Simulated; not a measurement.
Runs of the program on SrC2. The structure is tetragonal, space group I4/mmm (No. 139). Conventional cell: a = 4.114 Å, b = 4.114 Å, c = 6.766 Å, α = 90.00°, β = 90.00°, γ = 90.00°. Around Sr (site symmetry 4/mmm) lie 10 C at 2.79 to 2.97 Å. C (site symmetry 4mm) has 1 C at 1.19 Å as nearest neighbours.

| level | gap on the mesh (eV) | pressure (GPa) | relaxed volume (Å³/atom) |
| --- | --- | --- | --- |
| r2SCAN | 2.06 | 0.0 | (c) |
| r2SCAN+D4 | 2.03 | 0.0 | 18.91 |
| r2SCAN+rVV10 | 1.96 | 0.0 | 18.81 |
| r2SCAN+D3(BJ)-ATM | (b) | 0.0 | 18.86 |
| r2SCAN+D3(BJ) | (a) | 0.0 | 18.82 |

Alike in all rows: task relaxation of cell and atoms; potentials or basis built-in PAW; no spin polarisation; cell relaxed; k mesh 9 × 9 × 9; cutoff (eV) 500; smearing fermi-dirac 0.05 eV.

**Question.** Fill in the values left out.

**Answer.** (a) 2.01; (b) 2.02; (c) 19.07.

Caveats: odd divisions of the mesh miss points on the zone boundary, where band edges often lie, so the gap on the mesh can be too wide; the plane-wave basis is chosen anew once the cell has moved, so the energies of steps on either side of that aren't comparable; the PAW data sets come from PBE, with cores solved anew for the run's functional, which leaves a small shift of forces and pressure; the dispersion damping was fitted for another functional or another form of the correction (some runs).

A k mesh can miss the band edges, and the runs leave out spin-orbit coupling on Sr.

Timing: 5 timed runs behind this (inputs of 3 atoms) took 34 to 47 s of wall time each (median 37 s), on 2 threads of Arm Neoverse V1. Among them: r2SCAN+D3(BJ) cell relaxation, 34 s; r2SCAN cell relaxation, 36 s; r2SCAN+D4 cell relaxation, 41 s. Each time covers all that its run computed. The hosts were shared with other jobs. The program was a development build.
